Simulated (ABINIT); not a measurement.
The system is CeSb.

```
CELL_PARAMETERS angstrom
0.00000 3.19950 3.19950
3.19950 0.00000 3.19950
3.19950 3.19950 0.00000
ATOMIC_POSITIONS crystal
Ce 0.00000 0.00000 0.00000
Sb 0.50000 0.50000 0.50000
```

```yaml
Program: ABINIT 10.8.3 (patched build)
Task: relaxation of cell and atoms
Functional: PBEsol
Potentials_or_basis: JTH PAW PBE v2.0
Cutoff: 544 eV
k_mesh: 5 × 5 × 5
Occupations: fermi-dirac, width 0.05 eV
Spin: collinear spin, ferromagnetic start
Starting_moments: "[1.0, 0.0] μB"
```

At the start: pressure -3.8 GPa; volume 32.75 Å³/atom.

Problem. How do energy, volume and symmetry change on relaxing?

Solution. Over 5 steps the energy falls by 29.1 meV/atom and the volume is 30.45 Å³/atom (-7.0 %); space group Fm-3m (No. 225, to 0.05 Å); moment 0.00 μB per cell.

Step by step:
```
step  energy change (eV)  largest force (eV/Å)  pressure (GPa)  volume (Å³)
   1              0.0000                0.0000           -3.79        65.51
   2             -0.0167                0.0000           -3.27        64.75
   3             -0.0576                0.0000            0.45        60.47
   4             -0.0582                0.0000           -0.04        60.95
   5             -0.0583                0.0000            0.00        60.91
```

Final structure:
```xyz
2
Lattice="0.0000 3.1228 3.1228 3.1228 0.0000 3.1228 3.1228 3.1228 0.0000" Properties=species:S:1:pos:R:3 pbc="T T T"
Ce    0.0000    0.0000    0.0000
Sb    3.1228    3.1228    3.1228
```

Caveat: the magnetic or orbital state may not be the lowest; small starting moments can end in a higher magnetic state in this program; the PAW data sets were made with another functional, which shifts forces and pressure a little; without U or exact exchange the f levels are misplaced, which can close gaps and shift moments and volumes.

Time and hardware: the PBEsol cell relaxation behind this (2 atoms in its input) took 13 min on one thread of Intel Xeon Platinum 8488C (Sapphire Rapids). The command was `abinit run.abi > log 2>&1`. The host was shared, so the time is rough.
